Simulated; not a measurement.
# Relaxing TeAs

Method: DFT r2SCAN, scalar-relativistic, plane waves, PAW. Cutoff 500 eV, Γ-centred k mesh, Gaussian smearing, no spin polarisation in the final step.

This is the end of a relaxation of cell and atoms.

```
CELL_PARAMETERS angstrom
0.00000 2.95112 2.95112
2.95112 0.00000 2.95112
2.95112 2.95112 0.00000
ATOMIC_POSITIONS crystal
Te 0.50000 0.50000 0.50000
As 0.00000 0.00000 0.00000
```

The zero of energy is the elements' standard structures at the same level; no fitted shifts are applied.

(1) What space group does it have?

(2) What is its formation energy per atom?

(3) Is it a metal?

Answers

(1) Fm-3m (No. 225). Conventional cell: a = 5.902 Å. Te is coordinated by 6 As at 2.95 Å; As has 6 Te at 2.95 Å.

(2) 0.15 eV/atom.

(3) Yes, bands cross the Fermi level on the 16×16×16 mesh.

The final run used a 16×16×16 mesh on its 2-atom cell and 0.10 eV smearing. The k mesh leaves about 4 meV/atom of noise in metals. Spin–orbit coupling is left out.

Cost: 2 runs of about 0.62 core-minutes in all, on Intel Xeon 6975P-C (Granite Rapids) (shared hosts).